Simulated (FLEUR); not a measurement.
# HgS (P3_221) in FLEUR: band structure with LDA

Aim: the band structure of HgS with LDA.

All numbers are computed with FLEUR MaX-R8.1 (later development tree); they aren't measurements. Logs are shortened: lines on timing, memory, paths and dates and some standing lists are left out, and cuts for length are marked.

**1. Starting point**

The structure is trigonal, space group P3_221 (No. 154). The conventional cell has a = 4.145 Å, b = 4.145 Å, c = 9.496 Å, α = 90.00°, β = 90.00°, γ = 120.00°. Hg (site symmetry 2) has 2 S at 2.37 Å as nearest neighbours. Around S (site symmetry 2) lie 2 Hg at 2.37 Å.

Measurements of this composition are mostly on another form, of space group No. 152.

**2. Band structure, LDA**

Contents of inp.xml:

```xml
<?xml version="1.0" encoding="UTF-8" standalone="no"?>
<fleurInput fleurInputVersion="0.39">
   <comment>
      HgS                                                                                                 
   </comment>
   <calculationSetup>
      <cutoffs Kmax="5.05" Gmax="15.7" GmaxXC="15.7" numbands="0"/>
      <scfLoop itmax="60" minDistance="0.00001" maxIterBroyd="15" imix="Anderson" alpha="0.05" precondParam="0.0" spinf="2.0" sdNocoIR="T"/>
      <coreElectrons ctail="T" frcor="F" kcrel="0" coretail_lmax="0"/>
      <xcFunctional name="vwn" relativisticCorrections="F"/>
      <magnetism jspins="1"/>
      <soc l_soc="F" theta="0.0" phi="0.0" spav="F"/>
      <expertModes spex="0" secvar="F"/>
      <geometryOptimization l_f="F" forcealpha="1.0" forcemix="BFGS" epsdisp="0.00001" epsforce="0.00001"/>
      <ldaU l_linMix="F" mixParam="0.05" spinf="1.0"/>
   </calculationSetup>
   <cell>
      <bzIntegration valenceElectrons="78.0" mode="hist" fermiSmearingEnergy="0.00183747">
         <kPointListSelection listName="default-1"/>
         <!-- k-points included here -->
         <xi:include xmlns:xi="http://www.w3.org/2001/XInclude" href="kpts.xml"> </xi:include>
      </bzIntegration>
      <!-- symmetry operations included here -->
      <xi:include xmlns:xi="http://www.w3.org/2001/XInclude" href="sym.xml"> </xi:include>
[... 36 lines left out ...]
         <lo type="SCLO" l="3" n="4" eDeriv="2"/>
      </species>
   </atomSpecies>
   <atomGroups>
      <atomGroup species="Mercury (Hg)">
         <relPos label="                   1">.2802000000 .2802000000 .0000000000</relPos>
         <relPos label="                   2">.0000000000 -.2802000000 1.000/3.000</relPos>
         <relPos label="                   3">-.2802000000 .0000000000 -1.000/3.000</relPos>
         <force calculate="T" relaxXYZ="TTT"/>
      </atomGroup>
      <atomGroup species="Sulfur (S)">
         <relPos label="                   4">-.4889000000 -.4889000000 1.000/2.000</relPos>
         <relPos label="                   5">.0000000000 .4889000000 -1.000/6.000</relPos>
         <relPos label="                   6">.4889000000 .0000000000 1.000/6.000</relPos>
         <force calculate="T" relaxXYZ="TTT"/>
      </atomGroup>
   </atomGroups>
   <output dos="F" band="F" slice="F">
      <checks vchk="F" cdinf="F"/>
      <bandDOS minEnergy="-.5*Htr" maxEnergy="0.5*Htr" sigma="0.015" storeEVData="T"/>
      <vacuumDOS vacdos="F" integ="F" star="F" nstars="0" locx1="0.0" locy1="0.0" locx2="0.0" locy2="0.0" nstm="0" tworkf="0.0"/>
      <unfoldingBand unfoldBand="F" supercellX="1" supercellY="1" supercellZ="1"/>
      <plotting iplot="0" polar="F">
         <plot TwoD="T" vec1="  1.0  0.0  0.0" vec2="  0.0  1.0  0.0" vec3="  0.0  0.0  1.0" zero="  0.0  0.0  0.0" file="plot"/>
      </plotting>
      <chargeDensitySlicing numkpt="0" minEigenval="0.0" maxEigenval="0.0" nnne="0" pallst="F"/>
      <specialOutput eonly="F"/>
      <moessbauerParams electricFieldGradient="T" isomerShift="T" coreHyperfine="T" valenceHyperfine="T"/>
      <magneticCircularDichroism mcd="F" energyLo="-10.0" energyUp="0.0"/>
   </output>
  <!-- We include the file relax.xml here to enable relaxations (see documentation) -->
  <xi:include xmlns:xi="http://www.w3.org/2001/XInclude" href="relax.xml"> <xi:fallback/> </xi:include>
</fleurInput>
```

Contents of crystal.txt:

```
HgS
&input cartesian=F /
4.1450000000  0.0000000000  0.0000000000
-2.0725000000  3.5896752987  0.0000000000
0.0000000000  0.0000000000  9.4960000000
1.8897261246
1.0 1.0 1.0

6
80 0.2802000000  0.2802000000  0.0000000000
80 0.0000000000  0.7198000000  0.3333333333
80 0.7198000000  0.0000000000  0.6666666667
16 0.5111000000  0.5111000000  0.5000000000
16 0.0000000000  0.4889000000  0.8333333333
16 0.4889000000  0.0000000000  0.1666666667

&kpt div1=8 div2=8 div3=3 gamma=T /
```

Contents of inp.xml (bands):

```
<?xml version="1.0" encoding="UTF-8" standalone="no"?>
<fleurInput fleurInputVersion="0.39">
   <comment>
      HgS                                                                                                 
   </comment>
   <calculationSetup>
      <cutoffs Kmax="5.05" Gmax="15.7" GmaxXC="15.7" numbands="0"/>
      <scfLoop itmax="60" minDistance="0.00001" maxIterBroyd="15" imix="Anderson" alpha="0.05" precondParam="0.0" spinf="2.0" sdNocoIR="T"/>
      <coreElectrons ctail="T" frcor="F" kcrel="0" coretail_lmax="0"/>
      <xcFunctional name="vwn" relativisticCorrections="F"/>
      <magnetism jspins="1"/>
      <soc l_soc="F" theta="0.0" phi="0.0" spav="F"/>
      <expertModes spex="0" secvar="F"/>
      <geometryOptimization l_f="F" forcealpha="1.0" forcemix="BFGS" epsdisp="0.00001" epsforce="0.00001"/>
      <ldaU l_linMix="F" mixParam="0.05" spinf="1.0"/>
   </calculationSetup>
   <cell>
      <bzIntegration valenceElectrons="78.0" mode="hist" fermiSmearingEnergy="0.00183747">
         <kPointListSelection listName="path-1"/>
         <!-- k-points included here -->
         <xi:include xmlns:xi="http://www.w3.org/2001/XInclude" href="kpts.xml"> </xi:include>
      </bzIntegration>
      <!-- symmetry operations included here -->
      <xi:include xmlns:xi="http://www.w3.org/2001/XInclude" href="sym.xml"> </xi:include>
      <bulkLattice scale="1.0">
[... 35 lines left out ...]
         <lo type="SCLO" l="3" n="4" eDeriv="2"/>
      </species>
   </atomSpecies>
   <atomGroups>
      <atomGroup species="Mercury (Hg)">
         <relPos label="                   1">.2802000000 .2802000000 .0000000000</relPos>
         <relPos label="                   2">.0000000000 -.2802000000 1.000/3.000</relPos>
         <relPos label="                   3">-.2802000000 .0000000000 -1.000/3.000</relPos>
         <force calculate="T" relaxXYZ="TTT"/>
      </atomGroup>
      <atomGroup species="Sulfur (S)">
         <relPos label="                   4">-.4889000000 -.4889000000 1.000/2.000</relPos>
         <relPos label="                   5">.0000000000 .4889000000 -1.000/6.000</relPos>
         <relPos label="                   6">.4889000000 .0000000000 1.000/6.000</relPos>
         <force calculate="T" relaxXYZ="TTT"/>
      </atomGroup>
   </atomGroups>
   <output dos="F" band="T" slice="F">
      <checks vchk="F" cdinf="F"/>
      <bandDOS minEnergy="-.5*Htr" maxEnergy="0.5*Htr" sigma="0.015" storeEVData="T"/>
      <vacuumDOS vacdos="F" integ="F" star="F" nstars="0" locx1="0.0" locy1="0.0" locx2="0.0" locy2="0.0" nstm="0" tworkf="0.0"/>
      <unfoldingBand unfoldBand="F" supercellX="1" supercellY="1" supercellZ="1"/>
      <plotting iplot="0" polar="F">
         <plot TwoD="T" vec1="  1.0  0.0  0.0" vec2="  0.0  1.0  0.0" vec3="  0.0  0.0  1.0" zero="  0.0  0.0  0.0" file="plot"/>
      </plotting>
      <chargeDensitySlicing numkpt="0" minEigenval="0.0" maxEigenval="0.0" nnne="0" pallst="F"/>
      <specialOutput eonly="F"/>
      <moessbauerParams electricFieldGradient="T" isomerShift="T" coreHyperfine="T" valenceHyperfine="T"/>
      <magneticCircularDichroism mcd="F" energyLo="-10.0" energyUp="0.0"/>
   </output>
  <!-- We include the file relax.xml here to enable relaxations (see documentation) -->
  <xi:include xmlns:xi="http://www.w3.org/2001/XInclude" href="relax.xml"> <xi:fallback/> </xi:include>
</fleurInput>
```

Potentials or basis: all-electron, FLAPW.

The run is started by

```console
$ inpgen -f crystal.txt -profile fastHighL
$ # inp.xml edited to the form shown
$ mpirun -n 4 fleur_MPI -pe_per_kpt 1
$ mpirun -n 4 fleur_MPI -pe_per_kpt 1   # second run, on inp.xml (bands)
```

Standard output:

```text
Welcome to FLEUR        (www.flapw.de)
      MaX-Release 8.1          (www.max-centre.eu)

 ========== k-point set info ==========
 Selected k-point list: default-1
 k-point list type: mesh
 8 x 8 x 3
 Number of k points: 25

 ------------Calculation Setup---------------------------
 Number of MPI-tasks      :            4
 Number of PE/node        :            4
 Number of OMP-threads    :            1
 Using exactly            1  PE per kpt
 k-points in parallel     :            4
 Using exactly            1  PE per kpt
 Using exactly            1  PE per kpt
 Using exactly            1  PE per kpt
 pe's per k-point         :            1
 No of k-point loops      :            6
 Info/Warning             : your k-point parallelism is not fully load-balanced
 Eigenvalue solver        :       lapack
 Number of basis functions:         2303
 Approximate size of matrices (H+S) per k-point:         0.158 GB
 --------------------------------------------------------
 Iteration:     1   Distance:      10.99555737 me/bohr^3
 Iteration:     2   Distance:       9.93591960 me/bohr^3
 Iteration:     3   Distance:       5.38126309 me/bohr^3
 Iteration:     4   Distance:       1.86796061 me/bohr^3
 Iteration:     5   Distance:       1.21075470 me/bohr^3
 Iteration:     6   Distance:       0.27859571 me/bohr^3
 Iteration:     7   Distance:       0.18066179 me/bohr^3
 Iteration:     8   Distance:       0.03660194 me/bohr^3
 Iteration:     9   Distance:       0.00882326 me/bohr^3
 Iteration:    10   Distance:       0.00678172 me/bohr^3
 Iteration:    11   Distance:       0.00140967 me/bohr^3
 Iteration:    12   Distance:       0.00029376 me/bohr^3
 Iteration:    13   Distance:       0.00025754 me/bohr^3
 Iteration:    14   Distance:       0.00005883 me/bohr^3
 Iteration:    15   Distance:       0.00001010 me/bohr^3
 Iteration:    16   Distance:       0.00000944 me/bohr^3

 ********************************************************************
 Run finished successfully
 Stop message:
   all done
 ********************************************************************
```

It took 37 min on 4 MPI ranks of Intel Xeon at 2.50GHz (Skylake/Cascade Lake), shared host.

Results:

| Quantity | Value |
| --- | --- |
| Free energy | -1636693.4756 eV |
| Band gap on the k mesh | 1.29 eV, indirect (least direct gap 1.32 eV) |
| Band gap along the path | 1.29 eV, indirect (least direct gap 1.32 eV) |
| Valence electrons inside the program's atomic spheres | Hg 17.30; S 3.65 (radii Hg 2.2, S 1.94 bohr) |

Levels at the corners of the path, in eV from the valence-band top:
| point | band 37 | band 38 | band 39 | band 40 | band 41 | band 42 |
| --- | --- | --- | --- | --- | --- | --- |
| Γ | -0.35 | -0.03 | -0.03 | 1.29 | 3.16 | 3.16 |
| M | -1.13 | -0.77 | -0.69 | 1.59 | 2.84 | 2.88 |
| K | -1.36 | -0.85 | -0.85 | 2.27 | 2.62 | 2.62 |
| Γ | -0.35 | -0.03 | -0.03 | 1.29 | 3.16 | 3.16 |
| A | -0.10 | -0.04 | -0.04 | 2.19 | 2.19 | 2.77 |
| L | -1.79 | -0.77 | -0.72 | 1.89 | 2.58 | 2.94 |
| H | -2.02 | -2.02 | -0.64 | 2.60 | 3.26 | 3.26 |
| A | -0.10 | -0.04 | -0.04 | 2.19 | 2.19 | 2.77 |
| L | -1.79 | -0.77 | -0.72 | 1.89 | 2.58 | 2.94 |
| M | -1.13 | -0.77 | -0.69 | 1.59 | 2.84 | 2.88 |
| K | -1.36 | -0.85 | -0.85 | 2.27 | 2.62 | 2.62 |
| H | -2.02 | -2.02 | -0.64 | 2.60 | 3.26 | 3.26 |

Core levels (eV from the Fermi level):
```csv
atom,levels
1 Hg,"1s1/2 -82979.6, 2s1/2 -14693.2, 2p1/2 -14099.4, 2p3/2 -12153.4, 3s1/2 -3483.3, 3p1/2 -3215.7, 3p3/2 -2784.8, 4s1/2 -762.4, 3d3/2 -2340.9, 3d5/2 -2248.5, 4p1/2 -647.8, 4p3/2 -543.4, 4d3/2 -355.9, 4d5/2 -336.5, 4f5/2 -94.8, 4f7/2 -90.6"
2 Hg,"1s1/2 -82979.6, 2s1/2 -14693.2, 2p1/2 -14099.4, 2p3/2 -12153.4, 3s1/2 -3483.3, 3p1/2 -3215.7, 3p3/2 -2784.8, 4s1/2 -762.4, 3d3/2 -2340.9, 3d5/2 -2248.5, 4p1/2 -647.8, 4p3/2 -543.4, 4d3/2 -355.9, 4d5/2 -336.5, 4f5/2 -94.8, 4f7/2 -90.6"
3 Hg,"1s1/2 -82979.6, 2s1/2 -14693.2, 2p1/2 -14099.4, 2p3/2 -12153.4, 3s1/2 -3483.3, 3p1/2 -3215.7, 3p3/2 -2784.8, 4s1/2 -762.4, 3d3/2 -2340.9, 3d5/2 -2248.5, 4p1/2 -647.8, 4p3/2 -543.4, 4d3/2 -355.9, 4d5/2 -336.5, 4f5/2 -94.8, 4f7/2 -90.6"
4 S,"1s1/2 -2390.2, 2s1/2 -204.1, 2p1/2 -150.7, 2p3/2 -149.4"
5 S,"1s1/2 -2390.2, 2s1/2 -204.1, 2p1/2 -150.7, 2p3/2 -149.4"
6 S,"1s1/2 -2390.2, 2s1/2 -204.1, 2p1/2 -150.7, 2p3/2 -149.4"
```

Caveat: spin-orbit coupling is left out, which moves the levels of the heavy elements. Expect the measured gap to be larger: semilocal functionals such as LDA lack the derivative discontinuity.
